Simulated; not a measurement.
Input and command of a calculation (plane waves; scalar-relativistic PAW potentials unless the input names others):

```yaml
crystal:
  lattice:
    - [3.1194020182, 0.0, 0.0]
    - [-1.5597010091, 2.7014813924, 0.0]
    - [0.0, 0.0, 5.0520927996]
  atoms:
    - { symbol: Al, position: [0.0, 0.0, 0.9995151811] }
    - { symbol: Ga, position: [0.6666666667, 0.3333333333, 0.4972036879] }
    - { symbol: "N", position: [0.6666666667, 0.3333333333, 0.1128430026] }
    - { symbol: "N", position: [0.0, 0.0, 0.6268381384] }
basis:
  ecutwfc: 420
kpoints:
  mp_grid: { grid: [12, 12, 6] }
hamiltonian:
  xc: lda
scf:
  occupations: { method: tetrahedron_uncorrected }
output:
  forces: true
  eigenvalues: true
  stress: true
```

```bash
dft run input.yaml --threads 1 --pin off --max-ram 3072MiB --backend cpu --events-out ev --progress --plain --runs-dir out
```

Abridged log:
```
Pseudopotentials: kind: paw
Pseudopotential: Al, paw, valence charge 3, recommended cutoff 420 eV (normal)
Pseudopotential: Ga, paw, valence charge 13, recommended cutoff 420 eV (normal)
Pseudopotential: N, paw, valence charge 5, recommended cutoff 420 eV (normal)
Functional definition: SPW92
Crystal: 4 atoms, lattice volume = 42.574 Å³
Basis set: ecut = 420 eV, 833 PW (Γ)
Bands: 17, of which v1, the nominal top of the filled ones, is band 13 counted from 1 (12 counted from 0)
Symmetry: 6 space group operations
Space group: P3m1 (ITA 156), of the structure as read, at distance tolerance 3.5e-5 Å
k-points: 100 of 864 (time reversal used)
Initial density: superposition of atomic densities (neutral atoms: chi_scale 0, normalization atom), corrected by the library's trained network
Initial wavefunctions: pseudopotential atomic-orbital guess
Functional: x = slater, c = lda
SCF iter   1: F=—  HF=-4971.940895 eV  |F-HF|=—  |Δ(HF+E_count)|=         —  Δρ=1.18e-2  dr2=6.19e-2  ethr=1.77e-3  ⟨swp⟩=6.0  Hψ=8920  notcnv=0
SCF iter   2: F=—  HF=-4971.925273 eV  |F-HF|=—  |Δ(HF+E_count)|=   1.56e-2  Δρ=6.03e-3  dr2=1.03e-2  ethr=2.38e-4  ⟨swp⟩=2.3  Hψ=3620  notcnv=0
SCF iter   3: F=—  HF=-4971.922100 eV  |F-HF|=—  |Δ(HF+E_count)|=   3.17e-3  Δρ=1.65e-3  dr2=5.43e-4  ethr=3.97e-5  ⟨swp⟩=2.0  Hψ=2809  notcnv=0
SCF iter   4: F=—  HF=-4971.921916 eV  |F-HF|=—  |Δ(HF+E_count)|=   1.84e-4  Δρ=6.81e-4  dr2=1.46e-4  ethr=2.09e-6  ⟨swp⟩=2.5  Hψ=3024  notcnv=0
SCF iter   5: F=—  HF=-4971.921874 eV  |F-HF|=—  |Δ(HF+E_count)|=   4.26e-5  Δρ=1.60e-4  dr2=8.30e-6  ethr=5.60e-7  ⟨swp⟩=3.0  Hψ=3406  notcnv=0
SCF iter   6: F=—  HF=-4971.921873 eV  |F-HF|=—  |Δ(HF+E_count)|=   9.77e-7  Δρ=3.02e-5  dr2=2.95e-7  ethr=3.19e-8  ⟨swp⟩=2.3  Hψ=2920  notcnv=0
SCF iter   7: F=-4971.921873 eV  HF=-4971.921873 eV  |F-HF|=2.01e-9  |Δ(HF+E_count)|=   6.78e-8  Δρ=1.01e-5  dr2=2.42e-8  ethr=3.85e-10  ⟨swp⟩=4.0  Hψ=5995  notcnv=0
SCF 1 converged in 7 iterations: F = -4971.921873 eV  dr2 = 2.42e-8
SCF converged after 7 iterations
Free energy (F): -4971.921873 eV
Harris-Foulkes:  -4971.921873 eV  (|F-HF|=2.01e-9)
Internal energy: -4971.921873 eV  (E = F + TS)
E sigma→0 (E₀):  -4971.921873 eV
Fermi energy:    8.548414 eV
--- Forces (eV/Å), atoms counted from 1 ---
  atom   1  Al     0.00000000     0.00000000     0.00000423
  atom   2  Ga     0.00000000     0.00000000    -0.00007207
  atom   3  N      0.00000000     0.00000000     0.00083538
  atom   4  N      0.00000000     0.00000000    -0.00076022
--- Stress (GPa, compression-positive) ---
       -0.025166       0.000000       0.000000
        0.000000      -0.025166       0.000000
        0.000000       0.000000       0.044286
  P = ⅓ Tr σ = -0.0020 GPa (-0.020 kbar)
```

Apart from outputs, empty bands and the relaxation, which only the reference makes, the input differs from a reference run on usual settings in scf.occupations.width: 0.02 → not typed; scf.occupations.method: "gaussian" → "tetrahedron_uncorrected". The reference, at the same geometry, ended its own course with pressure 0.00 GPa, largest force 0.001 eV/Å, gap on the mesh 3.09 eV. This run converged in 7 SCF iterations with an energy at zero smearing within 0.01 meV/atom of the reference's, pressure 0.00 GPa, largest force 0.001 eV/Å, gap on the mesh 3.09 eV.

It took 3.3 s on 1 thread of Intel(R) Xeon(R) 6975P-C (Granite Rapids) (shared host), peak memory 0.39 GiB.